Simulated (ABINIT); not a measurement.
Crystal: BiO.

```
CELL_PARAMETERS angstrom
1.99990 1.15464 3.12233
-1.99990 1.15464 3.12233
0.00000 -2.30928 3.12233
ATOMIC_POSITIONS crystal
Bi 0.00727 0.00727 0.00727
O 0.26773 0.26773 0.26773
```

The cell comes from a database or a generator and needn't be the stable form of this composition.

Base run:

* Program: ABINIT 10.8.3 (patched build)
* Functional: AM05
* Potentials or basis: JTH PAW PBE v2.0
* Cutoff: 762 eV
* k mesh: 8 × 8 × 8
* Occupations: fermi-dirac, width 0.05 eV
* Spin: no spin polarisation

Its results: band gap on the k mesh none (metal or under the smearing width); pressure -2.9 GPa; largest force 0.030 eV/Å.

Q: After a change of settings the same cell gave: band gap on the k mesh none (metal or under the smearing width); pressure -5.4 GPa; largest force 0.045 eV/Å. Which change was it?
A. functional from AM05 to LDA
B. functional from AM05 to r2SCAN
C. functional from AM05 to revPBE
D. functional from AM05 to SCAN

A: A.

LDA binds more tightly than AM05, so the same cell stands under less pressure.

Caveats: the PAW data sets were made with another functional, which shifts forces and pressure a little; spin-orbit coupling is left out, which moves the levels of the heavy elements; an odd number of electrons without spin polarisation forces a metal; a magnetic or distorted state may lie lower.

Runs at the PBE level aren't shown here.

Cost: 10 timed runs behind this (inputs of 2 atoms) needed 1.7 to 6.7 min of wall time each (median 1.9 min), on one thread of Arm Neoverse V1. Of these: revPBE single point, 1.7 min; LDA single point, 1.7 min; AM05 single point, 2 min; r2SCAN single point, 6.2 min; SCAN single point, 6.7 min. Launch command: `abinit run.abi > log 2>&1`. Each time covers all that its run computed. The hosts were shared with other jobs.
